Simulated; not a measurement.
The system is MgSe.

```
CELL_PARAMETERS angstrom
0.00000 2.72550 2.72550
2.72550 0.00000 2.72550
2.72550 2.72550 0.00000
ATOMIC_POSITIONS crystal
Se 0.50000 0.50000 0.50000
Mg 0.00000 0.00000 0.00000
```

A run of the program on this cell left the log below. Logs are shortened: lines on timing, memory, paths and dates and some standing lists are left out, and cuts for length are marked.

```text
Warning: RAYON_NUM_THREADS=2 ignored (pool sized by the plan → 2); use --threads N
scf.n_extra_bands = 6 over 13 filled bands (N_el = 26.0): the run solves 19 bands
Engine: dft, x86_64-unknown-linux-gnu
Pseudopotentials: kind: paw
Pseudopotential: Se, paw, valence charge 16, recommended cutoff 420 eV (normal), Se.paw
Pseudopotential: Mg, paw, valence charge 10, recommended cutoff 420 eV (normal), Mg.paw
Functional definition: PBE
  parameter kappa = 0.804
  parameter beta = 0.06672455060314922
  exchange = pbe_x(kappa = kappa, mu = beta*pi^2/3)
  correlation = pbe_c(beta = beta)
Crystal: 2 atoms, lattice volume = 40.492 Å³
Basis set: ecut = 420 eV, 749 PW (Γ), exchange–correlation on 54×54×54 points (8 copies of the dense FFT grid, shifted against one another)
Bands: 19, of which v1, the nominal top of the filled ones, is band 13 counted from 1 (12 counted from 0)
Symmetry: 48 space group operations
Space group: Fm-3m (ITA 225), of the structure as read, at distance tolerance 3.4e-5 Å
k-points: 29 of 512
Non-local potential: Se, projectors of the file, l = 0: 2, l = 1: 2, l = 2: 3, l = 3: 1
Non-local potential: Mg, projectors of the file, l = 0: 3, l = 1: 2, l = 2: 1
PAW form: soft (Blöchl's): semilocal exchange-correlation on the pseudo side does not see the compensation charge
PAW one-centre angular grid: Se, 590 points (default); XC on 64 Gauss nodes
PAW one-centre angular grid: Mg, 110 points (default); XC on 64 Gauss nodes
Initial density: superposition of atomic densities (neutral atoms: chi_scale 0, normalization atom), corrected by the library's trained network
Initial wavefunctions: pseudopotential atomic-orbital guess
Functional: x = pbe(κ = 0.804, μ = 0.2195149727645171), c = pbe(β = 0.06672455060314922)
SCF iter   1: F=—  HF=-7395.355910 eV  |F-HF|=—  |Δ(HF+E_count)|=         —  Δρ=7.03e-4  dr2=2.26e-4  ethr=1.77e-3  ⟨swp⟩=5.9  Hψ=2672  notcnv=0  defer=3
preconditioner: auto → none  [insulator: Δε(μ)=1.806 eV  Ē_g=12.895 eV  σ=0.050 eV  W_gap=1.00  n_scr=14 (ndim 8)  ℏωp=16.5 eV  f_vac=0.000  D(μ)=0.00/eV (n_scr^D=0)  ε∞_Penn≈2.6]
SCF iter   2: F=—  HF=-7395.355388 eV  |F-HF|=—  |Δ(HF+E_count)|=   5.21e-4  Δρ=5.38e-4  dr2=1.78e-4  ethr=8.70e-7  ⟨swp⟩=2.8  Hψ=1101  notcnv=0  defer=15
SCF iter   3: F=—  HF=-7395.355376 eV  |F-HF|=—  |Δ(HF+E_count)|=   1.20e-5  Δρ=2.55e-4  dr2=3.00e-5  ethr=6.83e-7  ⟨swp⟩=2.0  Hψ=627  notcnv=0  defer=15
SCF iter   4: F=—  HF=-7395.355376 eV  |F-HF|=—  |Δ(HF+E_count)|=   1.78e-7  Δρ=8.34e-5  dr2=2.62e-6  ethr=1.15e-7  ⟨swp⟩=2.0  Hψ=847  notcnv=0  defer=15
SCF iter   5: F=—  HF=-7395.355376 eV  |F-HF|=—  |Δ(HF+E_count)|=   3.94e-7  Δρ=2.52e-5  dr2=3.06e-7  ethr=1.01e-8  ⟨swp⟩=2.0  Hψ=593  notcnv=0  defer=15
SCF iter   6: F=-7395.355376 eV  HF=-7395.355376 eV  |F-HF|=1.90e-8  |Δ(HF+E_count)|=   1.12e-7  Δρ=5.87e-6  dr2=2.14e-8  ethr=3.85e-10  ⟨swp⟩=10.9  Hψ=3662  notcnv=0
SCF 1 converged in 6 iterations: F = -7395.355376 eV  dr2 = 2.14e-8
  Residual-converged pass: ⟨swp⟩=1.0  Hψ=667  notcnv=0  max |occ|·‖R‖ = 7.0e-9 eV (tolerance 1.0e-8 eV)  dr2=2.14e-8  dr2_onsite=4.35e-9  max |Δocc| = 4.6e-19
  greatest PAW one-centre occupation: 1.000 electrons in one spin orbital (limit 2), on the Mg atom at site 1 (counted from 0), in its partial waves of l = 0
NSCF: frozen V_eff on 142 k-points
SCF converged after 6 iterations
Free energy (F): -7395.355376 eV
Harris-Foulkes:  -7395.355376 eV  (|F-HF|=1.90e-8)
Internal energy: -7395.355376 eV  (E = F + TS)
E sigma→0 (E₀):  -7395.355376 eV
Fermi energy:    8.700427 eV
--- Per-component energies (eV) ---
  E_band       = -700.571009
  E_kinetic    = 197.083928
  E_local      = -3822.650002  (includes V_loc(G=0)·N_el)
  E_nonlocal   = -501.525549
  E_hartree    = 1686.466228
  E_xc         = -134.856642
  E_vxc        = -137.823688  (∫ρ·V_xc dr)
  E_paw        = -2203.414855  (= ΣΔE_a)
  E_vpaw       = 191.419342  (= ΣTr[D̂ρ^β])
  E_aug_tail   = -0.000606  (compensation charges beyond the density's cutoff)
  E_ewald      = -2616.457878
  E_smearing   = -0.000000  (= −TS)
  E_closure    = -0.000000  (closes the sum)
  Σ components = -7395.355376   (vs F -7395.355376, Δ=0.00e0)
--- Forces (eV/Å), atoms counted from 1 ---
  atom   1  Se    -0.00000000     0.00000000    -0.00000000
  atom   2  Mg    -0.00000000     0.00000000     0.00000000
  max |Σ_I F_I| component: 1.13e-30 eV/Å
--- Stress (GPa, compression-positive) ---
        2.030360       0.000000       0.000000
       -0.000000       2.030360      -0.000000
        0.000000      -0.000000       2.030360
  P = ⅓ Tr σ = 2.0304 GPa (20.304 kbar)
--- Band table (eV; the first three rows and the last of 29) ---
  k-point 0: bands = ["-67.5765", "-38.4357", "-38.4357", "-38.4294", "-38.4294", "-38.4294", "-34.3291", "-34.3291", "-34.3291", "-5.1805", "7.7653", "7.7653", "7.7653", "10.3728", "15.1899", "15.1899", "15.1899", "17.7593", "17.7593"]
  k-point 1: bands = ["-67.5765", "-38.4357", "-38.4357", "-38.4294", "-38.4294", "-38.4294", "-34.3296", "-34.3291", "-34.3291", "-5.0471", "6.5498", "7.6644", "7.6644", "11.3364", "14.8749", "15.4163", "15.4163", "16.7549", "16.7549"]
  k-point 2: bands = ["-67.5765", "-38.4358", "-38.4358", "-38.4294", "-38.4293", "-38.4293", "-34.3309", "-34.3292", "-34.3292", "-4.6897", "4.7555", "7.4457", "7.4457", "11.8988", "14.8564", "14.8564", "15.5442", "17.3662", "17.3662"]
  k-point 28: bands = ["-67.5764", "-38.4357", "-38.4357", "-38.4292", "-38.4292", "-38.4287", "-34.3313", "-34.3313", "-34.3302", "-3.7034", "4.4547", "4.4547", "5.2189", "12.3212", "14.7673", "15.3429", "15.3429", "20.9018", "20.9018"]
```

Task: Write the input and the command behind it.

Result: Band structure with PBE, no spin polarisation. The files as run (others can give the same):

input.yaml
```yaml
crystal:
  lattice:
    - [0.0, 2.7255, 2.7255]
    - [2.7255, 0.0, 2.7255]
    - [2.7255, 2.7255, 0.0]
  atoms:
    - { symbol: Se, position: [0.5, 0.5, 0.5] }
    - { symbol: Mg, position: [0.0, 0.0, 0.0] }
hamiltonian:
  xc: pbe
  pseudopotentials: { kind: paw }
kpoints:
  mp_grid: { grid: [8, 8, 8] }
  band_path:
    path:
      - [[0.0, 0.0, 0.0], [0.5, 0.0, 0.5], [0.5, 0.25, 0.75], [0.375, 0.375, 0.75], [0.0, 0.0, 0.0], [0.5, 0.5, 0.5], [0.625, 0.25, 0.625], [0.5, 0.25, 0.75], [0.5, 0.5, 0.5], [0.375, 0.375, 0.75]]
      - [[0.625, 0.25, 0.625], [0.5, 0.0, 0.5]]
    npoints: 14
scf:
  occupations: { method: fermi_dirac, width: 0.05 }
  n_extra_bands: 6
output:
  forces: true
  stress: true
  eigenvalues: true
  fatbands: true
  write_density: true
  write_potential: true
  elf: true
  volumetric_format: npy
```

Potentials or basis: built-in PAW.
Launch:
```sh
$ dft run input.yaml --threads 2 --pin off --max-ram 5632MiB --backend cpu --events-out ev --progress --plain --runs-dir out
```

The PBE band structure behind this (2 atoms in its input) took 0.87 s of wall time on 2 threads of AMD EPYC 9R45 (Zen 5), with a peak memory of 0.38 GiB. The host was shared, so the time is rough. The program was a development build.
